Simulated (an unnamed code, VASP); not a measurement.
One calculation of Ta, two programs

File INCAR:

```
SYSTEM = Ta
PREC     = Accurate       ! precision mode
ENCUT    = 600            ! plane-wave cutoff, eV
EDIFF    = 1E-7           ! SCF threshold, eV
ISMEAR   = -1             ! smearing method
SIGMA    = 0.05           ! smearing width, eV
LREAL    = .FALSE.        ! projectors in reciprocal space
LASPH    = .TRUE.         ! aspherical terms in the spheres
NELM     = 100            ! most SCF steps
ALGO     = Normal         ! electronic algorithm
ISIF     = 3              ! what is computed and relaxed
LWAVE    = .FALSE.        ! write WAVECAR
LCHARG   = .FALSE.        ! write CHGCAR
GGA      = RP             ! functional
IVDW     = 12             ! dispersion correction
IBRION   = 2              ! ionic algorithm
NSW      = 60             ! ionic steps
EDIFFG   = -0.01          ! ionic threshold
```

KPOINTS

```
Automatic mesh
0
G
  11 11 11
  0 0 0
```

File POSCAR:

```
Ta
1.0
   -1.6512800000      1.6512800000      1.6512800000
    1.6512800000     -1.6512800000      1.6512800000
    1.6512800000      1.6512800000     -1.6512800000
Ta
1
Direct
    0.0000000000      0.0000000000      0.0000000000
```

The input input.yaml:

```yaml
crystal:
  lattice:
    - [-1.65128, 1.65128, 1.65128]
    - [1.65128, -1.65128, 1.65128]
    - [1.65128, 1.65128, -1.65128]
  atoms:
    - { symbol: Ta, position: [0.0, 0.0, 0.0] }
hamiltonian:
  xc: rpbe
  pseudopotentials: { kind: paw }
  dispersion: d3bj
kpoints:
  mp_grid: { grid: [11, 11, 11] }
scf:
  occupations: { method: fermi_dirac, width: 0.05 }
output:
  forces: true
  stress: true
  eigenvalues: true
  write_density: true
  write_potential: true
  elf: true
  volumetric_format: npy
relax:
  f_tol: 0.01
  max_steps: 40
  cell: { stress_tol: 0.05 }
```

Alike in both runs: task relaxation of cell and atoms; functional RPBE; dispersion D3(BJ); k mesh 11 × 11 × 11; occupations fermi-dirac, width 0.05 eV; no spin polarisation.

```csv
,VASP,unnamed code
version,VASP 6.6.1,unnamed code
potentials or method,"VASP PAW PBE potentials, release 64 (Ta_pv)",unnamed-code PAW
plane-wave cutoff (eV),600,420
valence electrons in the cell,11,13
```

The unnamed code gave:

- gap on the k mesh at the Fermi level, each at its own relaxed structure (eV): none
- relaxed volume (Å³/atom): 15.15
- relaxed cell length with the largest relative difference (Å): 2.700
- energy change over the relaxation (meV/atom): -392

Which values does VASP return?

gap on the k mesh at the Fermi level, each at its own relaxed structure (eV): none; relaxed volume (Å³/atom): 15.18; relaxed cell length with the largest relative difference (Å): 2.702; energy change over the relaxation (meV/atom): -386.

A gap of «none» marks a metal or a gap that the smearing closes. The two sets of potentials don't hold the same shells in valence.

Caveats: the volume moved by over 15 %; the volume moved by -16 % from the deposited cell, more than functionals usually miss; pairwise dispersion overbinds metals, which lowers pressure and volume; the PAW data sets were made with another functional, which shifts forces and pressure a little (VASP); the plane-wave basis is chosen anew once the cell has moved, so the energies of steps on either side of that aren't comparable (unnamed code); the PAW data sets come from PBE, with cores solved anew for the run's functional, which leaves a small shift of forces and pressure (unnamed code). Spin-orbit coupling is left out, which matters for the levels of Ta.

Time and hardware:

|  | VASP | unnamed code |
| --- | --- | --- |
| wall time | not given | 3.9 s |
| run on | 1 core | 2 threads |
| processor | Intel Xeon 6975P-C (Granite Rapids) | Intel Xeon at 2.7 GHz |
| launch command | `mpirun -np 1 vasp_std > vasp.out` | `dft run input.yaml --threads 2 --pin off --max-ram 5632MiB --backend cpu --events-out ev --progress --plain --runs-dir out` |

Each run was timed once on a host shared with other jobs, which can slow it. The unnamed code's time covers its whole relaxation, of 7 steps. The unnamed code was a development build.
